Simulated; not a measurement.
The following input was run with an electronic-structure code.

```yaml
crystal:
  lattice:
    - [2.0089103317, 1.1598449208, 7.3972330602]
    - [-2.0089103317, 1.1598449208, 7.3972330602]
    - [0.0, -2.3196898415, 7.3972330602]
  atoms:
    - { symbol: K, position: [0.0, 0.0, 0.0] }
    - { symbol: "Y", position: [0.5, 0.5, 0.5] }
    - { symbol: S, position: [0.2441334718, 0.2441334718, 0.2441334718] }
    - { symbol: S, position: [0.7558665282, 0.7558665282, 0.7558665282] }
basis:
  ecutwfc: 420
kpoints:
  mp_grid: { grid: [9, 9, 9] }
hamiltonian:
  xc: pbe
scf:
  occupations: { method: gaussian, width: 0.02 }
output:
  forces: true
  stress: true
  eigenvalues: true
```

It can be run as
```bash
dft run input.yaml --threads 1 --pin off --backend cpu --events-out ev --progress --plain --runs-dir out  # memory cap (--max-ram) not shown
```

All numbers below come from an electronic-structure code, DFT PBE, scalar-relativistic, plane waves, PAW.

Part of what the program printed, abridged:

```
Pseudopotentials: kind: paw
Pseudopotential: K, paw, valence charge 9, recommended cutoff 420 eV (normal)
Pseudopotential: Y, paw, valence charge 11, recommended cutoff 420 eV (normal)
Pseudopotential: S, paw, valence charge 6, recommended cutoff 420 eV (normal)
Functional definition: PBE
Crystal: 4 atoms, lattice volume = 103.414 Å³
Basis set: ecut = 420 eV, 2011 PW (Γ), FFT grids on a1−a3, a2−a3, a3, exchange–correlation on 54×54×108 points (8 copies of the dense FFT grid, shifted against one another)
Bands: 20, of which v1, the nominal top of the filled ones, is band 16 counted from 1 (15 counted from 0)
Symmetry: 12 space group operations
Space group: R-3m (ITA 166), of the structure as read, at distance tolerance 4.7e-5 Å
k-points: 85 of 729
Initial density: superposition of atomic densities (neutral atoms: chi_scale 0, normalization atom), corrected by the library's trained network
Initial wavefunctions: pseudopotential atomic-orbital guess
Functional: x = pbe(κ = 0.804, μ = 0.21951497), c = pbe(β = 0.06672455)
SCF iter   1: F=—  HF=-7197.838795 eV  |F-HF|=—  |Δ(HF+E_count)|=         —  Δρ=6.25e-4  dr2=4.99e-4  ethr=1.77e-3  ⟨swp⟩=6.1  Hψ=8309  notcnv=0
SCF iter   2: F=—  HF=-7197.837036 eV  |F-HF|=—  |Δ(HF+E_count)|=   1.76e-3  Δρ=3.02e-4  dr2=9.59e-5  ethr=1.56e-6  ⟨swp⟩=2.0  Hψ=3846  notcnv=0
SCF iter   3: F=—  HF=-7197.837028 eV  |F-HF|=—  |Δ(HF+E_count)|=   7.60e-6  Δρ=1.13e-4  dr2=1.02e-5  ethr=3.00e-7  ⟨swp⟩=2.3  Hψ=2532  notcnv=0
SCF iter   4: F=—  HF=-7197.837038 eV  |F-HF|=—  |Δ(HF+E_count)|=   9.83e-6  Δρ=4.15e-5  dr2=1.48e-6  ethr=3.20e-8  ⟨swp⟩=2.0  Hψ=2177  notcnv=0
SCF iter   5: F=—  HF=-7197.837039 eV  |F-HF|=—  |Δ(HF+E_count)|=   1.17e-6  Δρ=1.05e-5  dr2=1.37e-7  ethr=4.62e-9  ⟨swp⟩=2.1  Hψ=2642  notcnv=0
SCF iter   6: F=-7197.837039 eV  HF=-7197.837039 eV  |F-HF|=6.56e-9  |Δ(HF+E_count)|=   6.77e-8  Δρ=2.43e-6  dr2=7.71e-9  ethr=3.13e-10  ⟨swp⟩=4.4  Hψ=6372  notcnv=0
SCF 1 converged in 6 iterations: F = -7197.837039 eV  dr2 = 7.71e-9
SCF converged after 6 iterations
Free energy (F): -7197.837039 eV
Harris-Foulkes:  -7197.837039 eV  (|F-HF|=6.56e-9)
Internal energy: -7197.837039 eV  (E = F + TS)
E sigma→0 (E₀):  -7197.837039 eV
Fermi energy:    6.519577 eV
--- Per-component energies (eV) ---
  E_band       = -227.327381
  E_kinetic    = 771.291128
  E_local      = -1408.208905  (includes V_loc(G=0)·N_el)
  E_nonlocal   = 118.383984
  E_hartree    = 461.748768
  E_xc         = -504.166401
  E_vxc        = -540.649827  (∫ρ·V_xc dr)
  E_paw        = -4807.536676  (= ΣΔE_a)
  E_vpaw       = -91.642311  (= ΣTr[D̂ρ^β])
  E_aug_tail   = 0.000004  (compensation charges beyond the density's cutoff)
  E_ewald      = -1829.348941
  E_smearing   =  0.000000  (= −TS)
--- Forces (eV/Å), atoms counted from 1 ---
  atom   1  K      0.00000000     0.00000000     0.00000000
  atom   2  Y      0.00000000     0.00000000     0.00000000
  atom   3  S      0.00000000     0.00000000    -1.79747235
  atom   4  S      0.00000000     0.00000000     1.79747235
--- Stress (GPa, compression-positive) ---
       -0.914031       0.000000       0.000000
        0.000000      -0.914031       0.000000
        0.000000       0.000000      -4.634627
  P = ⅓ Tr σ = -2.1542 GPa (-21.542 kbar)
--- Band table (eV; the first three rows and the last of 85) ---
  k-point 0: bands = ["-36.4776", "-22.9122", "-16.4271", "-16.3547", "-16.3547", "-6.7971", "-6.3649", "-6.3649", "-5.6430", "-4.6809", "2.6030", "4.3985", "4.3985", "5.1354", "5.5673", "5.5673", "8.5585", "8.8306", "8.8306", "9.4904"]
  k-point 1: bands = ["-36.4764", "-22.9093", "-16.4225", "-16.3742", "-16.3589", "-6.7668", "-6.4453", "-6.3727", "-5.5229", "-4.7205", "2.7441", "4.2362", "4.4163", "5.0164", "5.1488", "5.4364", "8.5748", "8.8279", "9.0286", "9.8930"]
  k-point 2: bands = ["-36.4735", "-22.9020", "-16.4237", "-16.4103", "-16.3696", "-6.6905", "-6.5911", "-6.3925", "-5.2791", "-4.8083", "3.0763", "3.8921", "4.2104", "4.4456", "4.9413", "5.1708", "8.2771", "9.2351", "9.4780", "10.2662"]
  k-point 84: bands = ["-36.4764", "-22.9094", "-16.4223", "-16.3742", "-16.3589", "-6.8341", "-6.4338", "-6.3728", "-5.1532", "-5.0529", "3.1762", "3.8959", "4.4939", "4.7459", "5.0549", "5.3040", "8.6155", "9.0272", "9.0576", "10.1371"]
```

The run converged.

Run time: the PBE single point behind this (4 atoms in its input) took 8.4 s (wall time) on one thread (processor not recorded). The program was a development build.
